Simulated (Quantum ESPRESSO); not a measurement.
# ZrC (Fm-3m) in Quantum ESPRESSO: further runs, part 2 of 4

Quantum ESPRESSO 7.5. The steps go on from the part before.

## 3. Phonons, PBE

The input, pw.in:

```
&CONTROL
  calculation = 'scf'
  prefix = 'pwscf'
  outdir = './tmp'
  pseudo_dir = './pseudo'
  tprnfor = .true.
  tstress = .true.
  disk_io = 'low'
/
&SYSTEM
  ibrav = 0
  nat = 2
  ntyp = 2
  ecutwfc = 36
  ecutrho = 216
  nbnd = 14
  occupations = 'smearing'
  smearing = 'mv'
  degauss = 0.01469973
/
&ELECTRONS
  conv_thr = 4d-10
  electron_maxstep = 120
  mixing_beta = 0.5
/
ATOMIC_SPECIES
Zr    91.2240 Zr.GGA_PBE-JTH.UPF
C     12.0110 C.GGA_PBE-JTH.UPF
CELL_PARAMETERS angstrom
   0.0000000000    2.3650000000    2.3650000000
   2.3650000000    0.0000000000    2.3650000000
   2.3650000000    2.3650000000    0.0000000000
ATOMIC_POSITIONS crystal
Zr     0.5000000000    0.5000000000    0.5000000000
C      0.0000000000    0.0000000000    0.0000000000
K_POINTS automatic
10 10 10 0 0 0
```

The input, relax.in:

```
&CONTROL
  calculation = 'vc-relax'
  prefix = 'pwscf'
  outdir = './tmp'
  pseudo_dir = './pseudo'
  tprnfor = .true.
  tstress = .true.
  disk_io = 'low'
  nstep = 40
  forc_conv_thr = 0.0001
  etot_conv_thr = 1d-06
/
&SYSTEM
  ibrav = 0
  nat = 2
  ntyp = 2
  ecutwfc = 36
  ecutrho = 216
  nbnd = 14
  occupations = 'smearing'
  smearing = 'mv'
  degauss = 0.01469973
/
&ELECTRONS
  conv_thr = 4d-10
  electron_maxstep = 120
  mixing_beta = 0.5
/
&IONS
  ion_dynamics = 'bfgs'
/
&CELL
  cell_dynamics = 'bfgs'
  press = 0
  press_conv_thr = 0.2
/
ATOMIC_SPECIES
Zr    91.2240 Zr.GGA_PBE-JTH.UPF
C     12.0110 C.GGA_PBE-JTH.UPF
CELL_PARAMETERS angstrom
   0.0000000000    2.3650000000    2.3650000000
   2.3650000000    0.0000000000    2.3650000000
   2.3650000000    2.3650000000    0.0000000000
ATOMIC_POSITIONS crystal
Zr     0.5000000000    0.5000000000    0.5000000000
C      0.0000000000    0.0000000000    0.0000000000
K_POINTS automatic
10 10 10 0 0 0
```

The input, scf2.in:

```
&CONTROL
  calculation = 'scf'
  prefix = 'pwscf'
  outdir = './tmp'
  pseudo_dir = './pseudo'
  tprnfor = .true.
  tstress = .true.
  disk_io = 'low'
/
&SYSTEM
  ibrav = 0
  nat = 2
  ntyp = 2
  ecutwfc = 36
  ecutrho = 216
  nbnd = 14
  occupations = 'smearing'
  smearing = 'mv'
  degauss = 0.01469973
/
&ELECTRONS
  conv_thr = 1d-13
  electron_maxstep = 120
  mixing_beta = 0.5
  startingpot = 'file'
  startingwfc = 'file'
/
ATOMIC_SPECIES
Zr    91.2240 Zr.GGA_PBE-JTH.UPF
C     12.0110 C.GGA_PBE-JTH.UPF
CELL_PARAMETERS angstrom
   0.0000000000    2.3552400154    2.3552400154
   2.3552400154    0.0000000000    2.3552400154
   2.3552400154    2.3552400154    0.0000000000
ATOMIC_POSITIONS crystal
Zr     0.5000000000    0.5000000000    0.5000000000
C      0.0000000000    0.0000000000    0.0000000000
K_POINTS automatic
10 10 10 0 0 0
```

The input, ph.in:

```
phonons of ZrC
&INPUTPH
  prefix = 'pwscf'
  outdir = './tmp'
  tr2_ph = 1d-16
  fildyn = 'dyn'
  niter_ph = 60
  alpha_mix(1) = 0.4
/
0.0000000000 0.0000000000 0.0000000000
```

The input, dynmat.in:

```
&INPUT
  fildyn = 'dyn'
  asr = 'crystal'
  filout = 'dynmat.disp'
  fileig = 'dynmat.eig'
/
```

Potentials or basis: JTH 2.0 PBE.

Run with:

```
$ OMP_NUM_THREADS=1 pw.x -in pw.in > pw.out
$ OMP_NUM_THREADS=1 pw.x -in relax.in > relax.out
$ OMP_NUM_THREADS=1 pw.x -in scf2.in > scf2.out
$ OMP_NUM_THREADS=1 ph.x -in ph.in > ph.out
$ OMP_NUM_THREADS=1 dynmat.x -in dynmat.in > dynmat.out
```

pw.out:

```text
This program is part of the open-source Quantum ESPRESSO suite
     for quantum simulation of materials; please cite
         "P. Giannozzi et al., J. Phys.:Condens. Matter 21 395502 (2009);
         "P. Giannozzi et al., J. Phys.:Condens. Matter 29 465901 (2017);
         "P. Giannozzi et al., J. Chem. Phys. 152 154105 (2020);
     in publications or presentations arising from this work. More details at

     file Zr.GGA_PBE-JTH.UPF: wavefunction(s)  5S 5P 4D 0D renormalized
     file C.GGA_PBE-JTH.UPF: wavefunction(s)  0S 2P 0P renormalized
     Message from routine setup:
     using ibrav=0 with symmetry is DISCOURAGED, use correct ibrav instead

     G-vector sticks info
     --------------------
     sticks:   dense  smooth     PW     G-vecs:    dense   smooth      PW
     Sum         595     397    127                 9577     5161     965

     Using Slab Decomposition

     bravais-lattice index     =            0
     lattice parameter (alat)  =       6.3204  a.u.
     unit-cell volume          =     178.5336 (a.u.)^3
     number of atoms/cell      =            2
     number of atomic types    =            2
     number of electrons       =        16.00
     number of Kohn-Sham states=           14
     kinetic-energy cutoff     =      36.0000  Ry
     charge density cutoff     =     216.0000  Ry
     scf convergence threshold =      4.0E-10
     mixing beta               =       0.5000
     number of iterations used =            8  plain     mixing
     Exchange-correlation= SLA PW PBX PBC
                           (   1   4   3   4   0   0   0)

     celldm(1)=   6.320406  celldm(2)=   0.000000  celldm(3)=   0.000000
     celldm(4)=   0.000000  celldm(5)=   0.000000  celldm(6)=   0.000000

     crystal axes: (cart. coord. in units of alat)
               a(1) = (   0.000000   0.707107   0.707107 )
               a(2) = (   0.707107   0.000000   0.707107 )
               a(3) = (   0.707107   0.707107   0.000000 )

     reciprocal axes: (cart. coord. in units 2 pi/alat)
               b(1) = ( -0.707107  0.707107  0.707107 )
               b(2) = (  0.707107 -0.707107  0.707107 )
               b(3) = (  0.707107  0.707107 -0.707107 )

     PseudoPot. # 1 for Zr read from file:
     Zr.GGA_PBE-JTH.UPF
     Pseudo is Projector augmented-wave + core cor, Zval = 12.0
     Generated using ATOMPAW code
     Shape of augmentation charge: BESSEL
     Using radial grid of 1072 points,  6 beta functions with:
                l(1) =   0
                l(2) =   0
                l(3) =   1
                l(4) =   1
                l(5) =   2
                l(6) =   2
     Q(r) pseudized with 0 coefficients

     PseudoPot. # 2 for C  read from file:
     C.GGA_PBE-JTH.UPF
     Pseudo is Projector augmented-wave + core cor, Zval =  4.0
     Generated using ATOMPAW code
     Shape of augmentation charge: SINC**2
     Using radial grid of  920 points,  4 beta functions with:
                l(1) =   0
                l(2) =   0
                l(3) =   1
                l(4) =   1
     Q(r) pseudized with 0 coefficients

     atomic species   valence    mass     pseudopotential
     Zr               12.00    91.22400     Zr( 1.00)
     C                 4.00    12.01100     C ( 1.00)

     48 Sym. Ops., with inversion, found

   Cartesian axes

     site n.     atom                  positions (alat units)
         1        Zr     tau(   1) = (   0.7071068   0.7071068   0.7071068  )
         2        C      tau(   2) = (   0.0000000   0.0000000   0.0000000  )

     number of k points=    47  Marzari-Vanderbilt smearing, width (Ry)=  0.0147
                       cart. coord. in units 2pi/alat
        k(    1) = (   0.0000000   0.0000000   0.0000000), wk =   0.0020000
        k(    2) = (   0.0707107   0.0707107  -0.0707107), wk =   0.0160000
        k(    3) = (   0.1414214   0.1414214  -0.1414214), wk =   0.0160000
        k(    4) = (   0.2121320   0.2121320  -0.2121320), wk =   0.0160000
        k(    5) = (   0.2828427   0.2828427  -0.2828427), wk =   0.0160000
        k(    6) = (  -0.3535534  -0.3535534   0.3535534), wk =   0.0080000
[... 39 lines left out ...]
        k(   46) = (  -0.0707107  -0.3535534   0.6363961), wk =   0.0480000
        k(   47) = (  -0.7071068   0.2828427   0.0000000), wk =   0.0240000

     Dense  grid:     9577 G-vectors     FFT dimensions: (  30,  30,  30)

     Smooth grid:     5161 G-vectors     FFT dimensions: (  25,  25,  25)

     Check: negative core charge=   -0.000066

     Initial potential from superposition of free atoms

     starting charge      15.9958, renormalised to      16.0000
     Starting wfcs are   26 randomized atomic wfcs

     Self-consistent Calculation

     iteration #  1     ecut=    36.00 Ry     beta= 0.50
     Davidson diagonalization with overlap
     ethr =  1.00E-02,  avg # of iterations =  2.4

     total energy              =    -325.35862259 Ry
     estimated scf accuracy    <       1.07687623 Ry

     iteration #  2     ecut=    36.00 Ry     beta= 0.50
     Davidson diagonalization with overlap
     ethr =  6.73E-03,  avg # of iterations =  2.0

     total energy              =    -325.67230483 Ry
     estimated scf accuracy    <       0.69140996 Ry

     iteration #  3     ecut=    36.00 Ry     beta= 0.50
     Davidson diagonalization with overlap
     ethr =  4.32E-03,  avg # of iterations =  1.2
[... 43 lines left out ...]
     total energy              =    -325.78304089 Ry
     estimated scf accuracy    <       0.00000018 Ry

     iteration # 10     ecut=    36.00 Ry     beta= 0.50
     Davidson diagonalization with overlap
     ethr =  1.11E-09,  avg # of iterations =  2.0

     total energy              =    -325.78304092 Ry
     estimated scf accuracy    <          6.9E-10 Ry

     iteration # 11     ecut=    36.00 Ry     beta= 0.50
     Davidson diagonalization with overlap
     ethr =  4.29E-12,  avg # of iterations =  4.0

     End of self-consistent calculation

          k = 0.0000 0.0000 0.0000 (   645 PWs)   bands (ev):

   -33.7659 -11.4834 -11.4834 -11.4834   3.1839  15.3585  15.3585  15.3585
    15.5153  15.5153  15.5153  17.1841  17.1841  21.5165

          k = 0.0707 0.0707-0.0707 (   646 PWs)   bands (ev):

   -33.7571 -11.5647 -11.4906 -11.4906   3.4023  14.0724  14.3656  14.3656
    15.8789  15.8789  16.3079  18.2710  18.2710  21.9911

          k = 0.1414 0.1414-0.1414 (   646 PWs)   bands (ev):

   -33.7340 -11.7716 -11.5094 -11.5094   4.0041  12.4967  13.1979  13.1979
    16.5151  16.5151  16.8647  20.1089  20.1089  22.9598

          k = 0.2121 0.2121-0.2121 (   640 PWs)   bands (ev):

   -33.7052 -12.0167 -11.5325 -11.5325   4.8491  10.9922  12.3007  12.3007
    17.4350  17.4350  17.5512  22.0057  22.0057  23.2833
[... 118 lines left out ...]
   -33.6543 -12.1100 -11.7231 -11.7231   4.4722  11.7757  12.9205  14.3266
    14.3266  18.5950  19.9599  19.9599  22.1207  25.2401

          k =-0.0707-0.6364 0.6364 (   658 PWs)   bands (ev):

   -33.6454 -12.1354 -11.7749 -11.7303   4.5048  12.1091  12.5345  14.0187
    14.6711  19.3253  19.8777  19.9322  22.2240  24.9793

          k = 0.0000-0.5657 0.5657 (   648 PWs)   bands (ev):

   -33.6435 -12.0895 -11.8747 -11.7039   4.7686  11.8277  12.1913  13.2641
    15.3830  19.4635  19.8134  20.8040  21.9276  25.7888

          k =-0.7071 0.0000 0.0000 (   636 PWs)   bands (ev):

   -33.6425 -12.1657 -11.7481 -11.7481   4.3623  12.3381  12.7282  14.4677
    14.4677  18.7777  19.9587  19.9587  22.1824  24.6171

          k = 0.2828 0.1414 0.0000 (   643 PWs)   bands (ev):

   -33.7156 -11.8381 -11.6067 -11.5329   4.3621  11.5075  13.0875  13.1674
    15.5943  17.9000  18.1007  19.0427  21.3770  24.2435

          k = 0.3536 0.2121-0.0707 (   644 PWs)   bands (ev):

   -33.6906 -12.0058 -11.6648 -11.5571   4.9621  10.7560  12.2736  12.6316
    16.2222  18.4002  18.9822  20.2293  22.5992  24.6025

          k =-0.2828-0.4243 0.5657 (   651 PWs)   bands (ev):

   -33.6702 -12.1445 -11.6935 -11.5875   5.4982  10.1445  11.8680  12.1720
    17.0731  18.8247  19.3667  21.6746  22.9136  24.5763

          k =-0.2121-0.3536 0.4950 (   658 PWs)   bands (ev):

   -33.6623 -12.1975 -11.7005 -11.6022   5.7230   9.8895  11.8424  11.9140
    17.9144  18.4314  19.4870  22.3053  23.4385  24.0287
[... 28 lines left out ...]
   -33.6531 -12.0955 -11.7628 -11.7167   4.6873  11.6363  12.5151  13.3316
    15.1917  19.3669  19.8718  19.9311  22.3644  25.4706

          k =-0.0707-0.4950 0.6364 (   657 PWs)   bands (ev):

   -33.6453 -12.0781 -11.8539 -11.7225   4.8604  11.7281  12.1751  12.8043
    15.9218  19.1392  19.9017  20.6922  22.0953  25.9706

          k =-0.0000-0.4243 0.5657 (   659 PWs)   bands (ev):

   -33.6463 -11.9903 -11.9755 -11.6859   5.1351  11.1534  12.0914  12.4376
    16.8734  18.4482  19.7798  21.4300  22.1155  26.9683

          k =-0.7071 0.1414 0.0000 (   658 PWs)   bands (ev):

   -33.6424 -12.1270 -11.7892 -11.7554   4.5679  12.2572  12.4182  13.3742
    15.2449  19.6134  19.7288  19.9619  22.0974  25.3042

          k =-0.1414-0.4243 0.7071 (   656 PWs)   bands (ev):

   -33.6500 -12.0514 -11.8655 -11.6993   5.1005  11.1976  12.1539  12.3453
    16.8001  18.5775  19.8566  20.6973  22.5932  26.1163

          k =-0.0707-0.3536 0.6364 (   656 PWs)   bands (ev):

   -33.6452 -12.0143 -11.9232 -11.7254   5.1165  11.3218  12.0783  12.3011
    17.6313  17.6678  19.9017  21.5194  21.6793  26.8474

          k =-0.7071 0.2828 0.0000 (   662 PWs)   bands (ev):

   -33.6423 -12.0245 -11.8955 -11.7671   4.9497  12.0403  12.1199  12.1311
    16.8058  18.4653  19.9671  20.8792  21.6538  27.2313

     the Fermi energy is    14.4393 ev

!    total energy              =    -325.78304092 Ry
     total all-electron energy =      -325.783041 Ry
     estimated scf accuracy    <          3.7E-10 Ry
     smearing contrib. (-TS)   =       0.00000442 Ry
     internal energy E=F+TS    =    -325.78304534 Ry

     The total energy is F=E-TS. E is the sum of the following terms:
     one-electron contribution =      -5.67391282 Ry
     hartree contribution      =      14.09397924 Ry
     xc contribution           =     -18.59033625 Ry
     ewald contribution        =     -93.77426168 Ry
     one-center paw contrib.   =    -221.83851383 Ry

     convergence has been achieved in  11 iterations

     Forces acting on atoms (cartesian axes, Ry/au):

     atom    1 type  1   force =     0.00000000    0.00000000   -0.00000000
     atom    2 type  2   force =    -0.00000000   -0.00000000    0.00000000

     Total force =     0.000000     Total SCF correction =     0.000000

     Computing stress (Cartesian axis) and pressure

          total   stress  (Ry/bohr**3)                   (kbar)     P=      -26.44
  -0.00017971   0.00000000  -0.00000000          -26.44        0.00       -0.00
  -0.00000000  -0.00017971  -0.00000000           -0.00      -26.44       -0.00
  -0.00000000  -0.00000000  -0.00017971           -0.00       -0.00      -26.44

=------------------------------------------------------------------------------=
   JOB DONE.
=------------------------------------------------------------------------------=
```

Wall time 2.3 min (1 thread of Intel Xeon Platinum 8488C (Sapphire Rapids), shared host); peak memory 0.12 GiB.

What came out:

- Free energy: -4432.5075 eV
- Band gap on the k mesh: none (metal or under the smearing width)
- Highest phonon frequency at Γ: 426 cm⁻¹

Phonon frequencies in cm⁻¹ (negative: imaginary):
| q point | frequencies |
| --- | --- |
| (0.000, 0.000, 0.000) | 29 29 29 426 426 426 |

Optical modes at Γ, degenerate ones joined:
| cm⁻¹ | components | symmetry | active in |
| --- | --- | --- | --- |
| 421 | 3 | T1u | IR |

Caveat: the cutoff is too short for stress, so the log's stress isn't used; the cutoff is low for these files, which shifts pressure and relaxed volume; before the sum rule the acoustic modes lie tens of cm⁻¹ from zero, a sign that the density grid also shifts the optical modes.

(Continued in part 3 of 4.)
